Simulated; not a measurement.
Crystal: TePd.

```xyz
4
Lattice="4.1521 0.0000 0.0000 -2.0760 3.5958 0.0000 0.0000 0.0000 5.6719" Properties=species:S:1:pos:R:3 pbc="T T T"
Te    2.0761    1.1986    4.2539
Te    0.0000    2.3972    1.4180
Pd    0.0000    0.0000    2.8359
Pd    0.0000    0.0000    0.0000
```

```yaml
Program: an electronic-structure code
Task: relaxation of cell and atoms
Functional: RPBE
Dispersion: D3(BJ)
Potentials_or_basis: built-in PAW
Cutoff: "420 eV (not typed: the program's choice for these potentials)"
k_mesh: 7 × 7 × 5
Occupations: fermi-dirac, width 0.05 eV
Spin: no spin polarisation
```

At the start: volume 21.17 Å³/atom.

Question: How do energy, volume and symmetry change on relaxing?

Answer: It ends after 5 steps and the volume is 18.23 Å³/atom (-13.9 %); space group P6_3/mmc (No. 194, to 0.05 Å).

Step by step:
```tsv
step	energy change (eV)	largest force (eV/Å)	volume (Å³)
1	0.0000	0.0000	84.68
2	-0.8027	0.0000	73.49
3	-0.8083	0.0000	72.71
4	-0.8086	0.0000	72.92
5	-0.8027	0.0000	72.92
```

Final structure:
```xyz
4
Lattice="3.9723 0.0000 0.0000 -1.9861 3.4401 0.0000 0.0000 0.0000 5.3365" Properties=species:S:1:pos:R:3 pbc="T T T"
Te    1.9861    1.1467    4.0024
Te    0.0000    2.2934    1.3341
Pd    0.0000    0.0000    2.6683
Pd    0.0000    0.0000    0.0000
```

Caveat: the plane-wave basis is chosen anew once the cell has moved, so the energies of steps on either side of that aren't comparable; the volume moved by -14 % from the deposited cell, more than functionals usually miss; the PAW data sets come from PBE, with cores solved anew for the run's functional, which leaves a small shift of forces and pressure.

Timing: the RPBE+D3(BJ) cell relaxation behind this (4 atoms in its input) took 5.3 s (wall time) on 2 threads of Intel Xeon 6975P-C (Granite Rapids), with a peak memory of 0.44 GiB. Command: `dft run input.yaml --threads 2 --pin off --max-ram 5632MiB --backend cpu --events-out ev --progress --plain --runs-dir out`. The host was shared with other jobs. The program was a development build.
